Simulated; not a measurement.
(001) slab cut from the bulk of Ti, 15 Å of vacuum:

```yaml
crystal:
  lattice:
    - [4.57954, 0.00000, 0.00000]
    - [-2.28977, 3.96599, 0.00000]
    - [0.00000, 0.00000, 23.49652]
  atoms:
    - { symbol: Ti, position: [0.00000, 0.00000, 0.31920] }
    - { symbol: Ti, position: [0.33333, 0.66667, 0.37946] }
    - { symbol: Ti, position: [0.66667, 0.33333, 0.37946] }
    - { symbol: Ti, position: [0.00000, 0.00000, 0.43973] }
    - { symbol: Ti, position: [0.33333, 0.66667, 0.50000] }
    - { symbol: Ti, position: [0.66667, 0.33333, 0.50000] }
    - { symbol: Ti, position: [0.00000, 0.00000, 0.56027] }
    - { symbol: Ti, position: [0.33333, 0.66667, 0.62054] }
    - { symbol: Ti, position: [0.66667, 0.33333, 0.62054] }
    - { symbol: Ti, position: [0.00000, 0.00000, 0.68080] }
```

All numbers below come from an electronic-structure code, DFT PBE, scalar-relativistic, plane waves, PAW. Plane waves to 420 eV, a k mesh through Γ of 9×9×1 on the computed 10-atom cell and Gaussian smearing (0.10 eV); no spin polarisation. The cell repeats along c with a dipole correction in the vacuum.

This base run converges in 10 iterations with a largest force of 1.188 eV/Å and a work function of 3.18 eV on the top face.

One setting at a time is then changed, some of them on purpose to poor values; changes count from the base run, energies are extrapolated to zero smearing, γ keeps the base's bulk energy, atoms stay where they are, and risky runs are capped at 50 to 100 iterations.

(1) What happens with k mesh 9×9×3?

(2) What happens with field of -0.3 V/Å along c?

(3) What happens with no dipole correction, vacuum of 5 Å?

(4) What happens with the slab thickened to 16 atoms (same faces, atoms at the bulk's places)?

(5) What happens with k mesh 4×4×1?

## Answers

(1) It converges in 10 iterations; ΔE (meV/atom) 0.0, Δγ (J/m²) 0.000, Δφ top (eV) 0.00, largest force (eV/Å) 1.188, largest change of a force (eV/Å) 0.000.

(2) It converges in 12 iterations; ΔE (meV/atom) -5.3, largest force (eV/Å) 1.214, largest change of a force (eV/Å) 0.037.

(3) It converges in 9 iterations; ΔE (meV/atom) -4.4, Δγ (J/m²) -0.019, largest force (eV/Å) 1.137, largest change of a force (eV/Å) 0.051.

(4) It converges in 9 iterations; ΔE (meV/atom) -167.4, Δγ (J/m²) -0.006, Δφ top (eV) 0.00, largest force (eV/Å) 1.144.

(5) It converges in 9 iterations; ΔE (meV/atom) +2.0, Δγ (J/m²) +0.009, Δφ top (eV) -0.02, largest force (eV/Å) 1.158, largest change of a force (eV/Å) 0.036.

The reference crystal is a form of Ti, which isn't its usual structure.

Cost: 9 runs of about 12 core-minutes in all, on Intel Xeon Processor @ 2.50GHz (Skylake/Cascade Lake) (shared hosts).